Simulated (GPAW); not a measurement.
# LiPd (Pm-3m) in GPAW: band structure with LDA

Aim: the band structure of LiPd with LDA.

Everything below comes from runs of GPAW 26.7.0. Logs are shortened: lines on timing, memory, paths and dates and some standing lists are left out, and cuts for length are marked. The log counts tension as positive stress, the text compression.

## Step 1: Starting point

Symmetry: Pm-3m, No. 221, cubic system. The conventional cell has a = 2.977 Å, b = 2.977 Å, c = 2.977 Å, α = 90.00°, β = 90.00°, γ = 90.00°. Pd (site symmetry m-3m) is surrounded by 8 Li at 2.58 Å. Li (site symmetry m-3m) is surrounded by 8 Pd at 2.58 Å.

## Step 2: Band structure, LDA

run.py

```python
from ase.dft.bandgap import bandgap
from ase.io import read, write
from ase.units import GPa
from gpaw import GPAW, PW

atoms = read('LiPd.xyz')

calc = GPAW(mode=PW(800),
            xc='LDA',
            kpts={'size': (7, 7, 7), 'gamma': True},
            occupations={'name': 'fermi-dirac', 'width': 0.05},
            nbands=19,
            convergence={'density': 1e-05, 'energy': 1e-05},
            maxiter=150,
            txt='gpaw.txt')
atoms.calc = calc
energy = atoms.get_potential_energy()
forces = atoms.get_forces()
stress = atoms.get_stress()
calc.write('gs.gpw')
write('result.traj', atoms)
print(f'Energy: {energy:.6f} eV')
print('Forces (eV/A):')
print(forces.round(4))
print('Stress (GPa):', (stress / GPa).round(3))
print('Fermi level:', round(calc.get_fermi_level(), 4), 'eV')
print(f'Gap: {bandgap(calc)[0]:.4f} eV, direct: {bandgap(calc, direct=True)[0]:.4f} eV')

path = atoms.cell.bandpath('GXMGRX,MR', npoints=60, eps=1e-4)
bs_calc = calc.fixed_density(kpts=path, symmetry='off', nbands=28,
                             convergence={'bands': 'CBM+6.0', 'eigenstates': 1e-6}, txt='bands.txt')
bs = bs_calc.band_structure()
bs.write('bs.json')
print(f'Gap on the path: {bandgap(bs_calc)[0]:.4f} eV')
```

LiPd.xyz

```xyz
2
Lattice="2.9770000000 0.0000000000 0.0000000000 0.0000000000 2.9770000000 0.0000000000 0.0000000000 0.0000000000 2.9770000000" Properties=species:S:1:pos:R:3 pbc="T T T"
Pd     1.4885000000      1.4885000000      1.4885000000
Li     0.0000000000      0.0000000000      0.0000000000
```

Potentials or basis: the program's PAW data sets (release 1.2.1) made for this functional, pw.

Launch:

```bash
OMP_NUM_THREADS=1 python run.py
```

gpaw.txt:

```text
__  _  _
 | _ |_)|_||  |
 |__||  | ||/\| - 26.7.0

Input parameters:
  mode=PW(ecut=800.0),
  convergence={'density': 1e-05, 'energy': 1e-05},
  kpts=MonkhorstPack(size=(7, 7, 7), gamma=True),
  maxiter=150,
  nbands=19,
  occupations=Occupations(name='fermi-dirac', width=0.05),
  xc=XC(name='LDA')

Diagonalizing LCAO Hamiltonian
Converting LCAO to pw mode
   .------.
  /|      |
 * |      |
 | | Pd   |
 | .------.
 |/      /
 Li-----*

Atoms  # Å, Bohr magnetons
|   | symbol |        x |        y |        z |    initial magnetic moments |
|---|--------|----------|----------|----------|-----------------------------|
| 0 |     Pd | 1.488500 | 1.488500 | 1.488500 | ( 0.0000,  0.0000,  0.0000) |
| 1 |     Li | 0.000000 | 0.000000 | 0.000000 | ( 0.0000,  0.0000,  0.0000) |

Unit cell  # Å
| periodic |        x |        y |        z |  lengths |    angles |
|----------|----------|----------|----------|----------|-----------|
|      yes | 2.977000 | 0.000000 | 0.000000 | 2.977000 | 90.000000 |
|      yes | 0.000000 | 2.977000 | 0.000000 | 2.977000 | 90.000000 |
|      yes | 0.000000 | 0.000000 | 2.977000 | 2.977000 | 90.000000 |

Number of symmetries: 48
Symmetry operations  # r_c * U_cc + t_c -> r_c
|    | kind |            matrix            |
|----|------|------------------------------|
|  0 |  E   |  1, 0, 0,  0, 1, 0,  0, 0, 1 |
|  1 |  σ   |  1, 0, 0,  0, 1, 0,  0, 0,-1 |
|  2 |  σ   |  1, 0, 0,  0, 0, 1,  0, 1, 0 |
|  3 |  C4  |  1, 0, 0,  0, 0, 1,  0,-1, 0 |
|  4 |  C4  |  1, 0, 0,  0, 0,-1,  0, 1, 0 |
|  5 |  σ   |  1, 0, 0,  0, 0,-1,  0,-1, 0 |
|  6 |  σ   |  1, 0, 0,  0,-1, 0,  0, 0, 1 |
|  7 |  C2  |  1, 0, 0,  0,-1, 0,  0, 0,-1 |
|  8 |  σ   |  0, 1, 0,  1, 0, 0,  0, 0, 1 |
|  9 |  C2  |  0, 1, 0,  1, 0, 0,  0, 0,-1 |
| 10 |  C3  |  0, 1, 0,  0, 0, 1,  1, 0, 0 |
| 11 |  S6  |  0, 1, 0,  0, 0, 1, -1, 0, 0 |
| 12 |  S6  |  0, 1, 0,  0, 0,-1,  1, 0, 0 |
| 13 |  C3  |  0, 1, 0,  0, 0,-1, -1, 0, 0 |
| 14 |  C4  |  0, 1, 0, -1, 0, 0,  0, 0, 1 |
| 15 |  S4  |  0, 1, 0, -1, 0, 0,  0, 0,-1 |
| 16 |  C3  |  0, 0, 1,  1, 0, 0,  0, 1, 0 |
| 17 |  S6  |  0, 0, 1,  1, 0, 0,  0,-1, 0 |
| 18 |  σ   |  0, 0, 1,  0, 1, 0,  1, 0, 0 |
| 19 |  C4  |  0, 0, 1,  0, 1, 0, -1, 0, 0 |
| 20 |  C2  |  0, 0, 1,  0,-1, 0,  1, 0, 0 |
| 21 |  S4  |  0, 0, 1,  0,-1, 0, -1, 0, 0 |
| 22 |  S6  |  0, 0, 1, -1, 0, 0,  0, 1, 0 |
| 23 |  C3  |  0, 0, 1, -1, 0, 0,  0,-1, 0 |
| 24 |  S6  |  0, 0,-1,  1, 0, 0,  0, 1, 0 |
| 25 |  C3  |  0, 0,-1,  1, 0, 0,  0,-1, 0 |
| 26 |  C4  |  0, 0,-1,  0, 1, 0,  1, 0, 0 |
| 27 |  σ   |  0, 0,-1,  0, 1, 0, -1, 0, 0 |
| 28 |  S4  |  0, 0,-1,  0,-1, 0,  1, 0, 0 |
| 29 |  C2  |  0, 0,-1,  0,-1, 0, -1, 0, 0 |
| 30 |  C3  |  0, 0,-1, -1, 0, 0,  0, 1, 0 |
| 31 |  S6  |  0, 0,-1, -1, 0, 0,  0,-1, 0 |
| 32 |  C4  |  0,-1, 0,  1, 0, 0,  0, 0, 1 |
| 33 |  S4  |  0,-1, 0,  1, 0, 0,  0, 0,-1 |
| 34 |  S6  |  0,-1, 0,  0, 0, 1,  1, 0, 0 |
| 35 |  C3  |  0,-1, 0,  0, 0, 1, -1, 0, 0 |
| 36 |  C3  |  0,-1, 0,  0, 0,-1,  1, 0, 0 |
| 37 |  S6  |  0,-1, 0,  0, 0,-1, -1, 0, 0 |
| 38 |  σ   |  0,-1, 0, -1, 0, 0,  0, 0, 1 |
| 39 |  C2  |  0,-1, 0, -1, 0, 0,  0, 0,-1 |
| 40 |  σ   | -1, 0, 0,  0, 1, 0,  0, 0, 1 |
| 41 |  C2  | -1, 0, 0,  0, 1, 0,  0, 0,-1 |
| 42 |  C2  | -1, 0, 0,  0, 0, 1,  0, 1, 0 |
| 43 |  S4  | -1, 0, 0,  0, 0, 1,  0,-1, 0 |
| 44 |  S4  | -1, 0, 0,  0, 0,-1,  0, 1, 0 |
| 45 |  C2  | -1, 0, 0,  0, 0,-1,  0,-1, 0 |
| 46 |  C2  | -1, 0, 0,  0,-1, 0,  0, 0, 1 |
| 47 |  i   | -1, 0, 0,  0,-1, 0,  0, 0,-1 |

BZ-sampling:
  Number of BZ points: 343
  Number of IBZ points: 20

  Monkhorst-Pack size: [7, 7, 7]
  Monkhorst-Pack shift: [0, 0, 0]

K-points  # in reciprocal-cell coordinates
|     |                                coordinates |     weight |
|-----|--------------------------------------------|------------|
|   0 | (  0.00000000,   0.00000000,   0.00000000) | 0.00291545 |
|   1 | (  0.14285714,   0.00000000,   0.00000000) | 0.01749271 |
|   2 | (  0.14285714,   0.14285714,   0.00000000) | 0.03498542 |
|   3 | (  0.14285714,   0.14285714,   0.14285714) | 0.02332362 |
|   4 | (  0.28571429,   0.00000000,   0.00000000) | 0.01749271 |
|   5 | (  0.28571429,   0.14285714,   0.00000000) | 0.06997085 |
|   6 | (  0.28571429,   0.14285714,   0.14285714) | 0.06997085 |
|   7 | (  0.28571429,   0.28571429,   0.00000000) | 0.03498542 |
|   8 | (  0.28571429,   0.28571429,   0.14285714) | 0.06997085 |
|   9 | (  0.28571429,   0.28571429,   0.28571429) | 0.02332362 |
| ... |                                            |            |
|  19 | (  0.42857143,   0.42857143,   0.42857143) | 0.02332362 |

Plane wave coefficients: 1370
Cutoff: 800.0 eV

Spin-components: 1 (collinear spins)
Bands:           19
Projectors:      9
Spin-degeneracy: 2
Datatype:        complex128

Parallelization:
  kpt:    1
  domain: 1
  band:   1

Density:
  Valence electrons: 17.0
  Components: 1
  Grid points: [20 20 20]
  Charge: 0.0  # |e|

Potential:
  Grid points: [20 20 20]

species:
  Pd:
    name:    Palladium
    Z:       46.0
    valence: 16
    core:    30
    charge:  0.0  # [|e|]
    compensation charges:
      type: gauss
      rc: 0.38  # [Å]
      lmax: 2
    cutoffs:
      filter: 2.38  # [Å]
      core: 2.28  # [Å]
    projectors
    | kind |    occ | energy [eV] | rcut [Å] |
    |------|--------|-------------|----------|
    |   5s |  0.000 |      -3.604 |    1.228 |
    |   4p |  6.000 |     -51.371 |    1.360 |
    |   5p |  0.000 |      -0.356 |    1.360 |
    |   4d | 10.000 |      -4.308 |    1.228 |
    |    s |        |      23.607 |    1.228 |
    |    d |        |      22.904 |    1.228 |

    Using partial waves for Pd as LCAO basis

  Li:
    name:    Lithium
    Z:       3.0
    valence: 1
    core:    2
    charge:  0.0  # [|e|]
    compensation charges:
      type: gauss
      rc: 0.33  # [Å]
      lmax: 2
    cutoffs:
      filter: 1.91  # [Å]
      core: 2.55  # [Å]
    projectors
    | kind |    occ | energy [eV] | rcut [Å] |
    |------|--------|-------------|----------|
    |   2s |  1.000 |      -2.874 |    1.058 |
    |   2p |  0.000 |      -1.126 |    1.058 |
    |    s |        |      24.338 |    1.058 |

    Using partial waves for Li as LCAO basis

Reference energy: -137297.686893  # eV

eigensolver:
  PPCG
  Converge bands: occupied
  niter=2

density mixing:
  MSR1-Mixer
  Pratt-step length: 0.05
  Maximum mixing coefficient: 0.75
  Old densities: 10
  SVD Regularization: 0.005
  Good broyden scale: 1.0
  Trust region scale: 1.0
  Backstep threshold: 4.0
  History deletion threshold: 6.0
  Fourier metric: weight=20.0, sigma=0.015

occupation numbers:
  Fermi-Dirac:
    width: 0.0500  # eV

poisson solver:
  ecut: 6400.0  # eV

xc functional:
  name: None

convergence criteria:
- Maximum integral of absolute [dens]ity change: 1e-05 electrons / valence electron
- Maximum [total energy] change in last 3 cyles: 1e-05 eV / valence electron
- Maximum integral of absolute [eigenst]ate change: 4e-08 eV^2 / valence electron
maximum number of iterations: 150

SCF iterations
|iter     | |      energy | eigst |  dens |
|---------|-|-------------|-------|-------|
|iter:   1| |  -11.128648 | +0.36 |       |
|iter:   2| |   -9.849718 | -1.96 | -0.70 |
|iter:   3| |   -7.970110 | -0.97 | -0.81 |
|iter:   4| |   -7.949186 | -3.16 | -1.90 |
|iter:   5| |   -7.934266 | -3.23 | -2.07 |
|iter:   6| |   -7.934194 | -4.80 | -2.83 |
|iter:   7| |   -7.934216c| -5.60 | -3.56 |
|iter:   8| |   -7.934213c| -7.26 | -3.78 |
|iter:   9| |   -7.934211c| -7.83c| -4.18 |
|iter:  10| |   -7.934211c| -7.78c| -4.84 |
|iter:  11| |   -7.934211c| -9.10c| -5.64c|

Converged in 11 steps
Energy contributions relative to reference atoms: (reference = -137297.686893)

Energy contributions:
  Kinetic:          -1.178469
  Coulomb:          -2.115325
  Zero:             -0.243577
  External:          0.000000
  Xc:               -4.392267
  Entropy:          -0.009146
  Spinorbit:         0.000000
  ----------------------------
  Free energy:      -7.938784
  Extrapolated:     -7.934211

dipole moment: (-1.707456, -1.707456, -1.707456)  # |e|*Ang

Fermi level: 5.316
Eigenvalues  # (at kpt = [0.000, 0.000, 0.000])
| band index |      eig [eV] | occ [0-2] |
|------------|---------------|-----------|
|          0 |       -43.879 |     2.000 |
|          1 |       -43.879 |     2.000 |
|          2 |       -43.879 |     2.000 |
|          3 |        -0.019 |     2.000 |
|          4 |         1.944 |     2.000 |
|          5 |         1.944 |     2.000 |
[... 9 lines left out ...]
|         15 |        29.296 |     0.000 |
|         16 |        29.296 |     0.000 |
|        ... |               |           |
|         18 |        32.976 |     0.000 |

No gap
No difference between direct/indirect transitions

Forces  # eV/Ang
|        x |        y |        z |
|----------|----------|----------|
| -0.00000 | -0.00000 | -0.00000 |  # Pd   0
|  0.00000 | -0.00000 |  0.00000 |  # Li   1

Stress tensor  # eV/Ang^3
|        x |        y |        z |
|----------|----------|----------|
| 0.033760 | 0.000000 | 0.000000 |
| 0.000000 | 0.033760 | 0.000000 |
| 0.000000 | 0.000000 | 0.033760 |

# Writing to gs.gpw (mode='')
```

bands.txt:

```text
Diagonalizing LCAO Hamiltonian
Converting LCAO to pw mode
convergence criteria:
- Maximum integral of absolute [eigenst]ate change: 1e-06 eV^2 / valence electron
maximum number of iterations: 150

SCF iterations
|iter     | |      energy | eigst |  dens |
|---------|-|-------------|-------|-------|
|iter:   1| |             | -0.10 |       |
[... 64 lines left out ...]
         [0.5       , 0.5       , 0.0625    ],
         [0.5       , 0.5       , 0.125     ],
         [0.5       , 0.5       , 0.1875    ],
         [0.5       , 0.5       , 0.25      ],
         [0.5       , 0.5       , 0.3125    ],
         [0.5       , 0.5       , 0.375     ],
         [0.5       , 0.5       , 0.4375    ],
         [0.5       , 0.5       , 0.5       ]])),
  maxiter=150,
  nbands=28,
  occupations=Occupations(name='fermi-dirac', width=0.05),
  symmetry=Symmetry(point_group=False, time_reversal=False),
  xc=XC(name='LDA')
```

It took 18 s on 1 thread of Arm Neoverse V2, shared host; peak memory 0.21 GiB.

Results:

- Free energy: -7.9388 eV
- Pressure: -5.4 GPa
- Band gap along the path: none (metal or under the smearing width)

Levels at the corners of the path, in eV from the Fermi level:
```
point  band 4  band 5  band 6  band 7  band 8  band 9  band 10  band 11
    Γ   -5.34   -3.37   -3.37   -0.81   -0.81   -0.81     8.84     8.84
    X   -4.15   -3.04   -1.83   -1.83   -0.71   -0.02     1.37    13.46
    M   -3.47   -2.85   -1.55   -1.55   -0.08    1.30     1.30     5.75
    Γ   -5.34   -3.37   -3.37   -0.81   -0.81   -0.81     8.84     8.84
    R   -3.52   -3.52   -3.52   -0.03   -0.03    6.58     6.58     6.58
    X   -4.15   -3.04   -1.83   -1.83   -0.71   -0.02     1.37    13.46
    M   -3.47   -2.85   -1.55   -1.55   -0.08    1.30     1.30     5.75
    R   -3.52   -3.52   -3.52   -0.03   -0.03    6.58     6.58     6.58
```
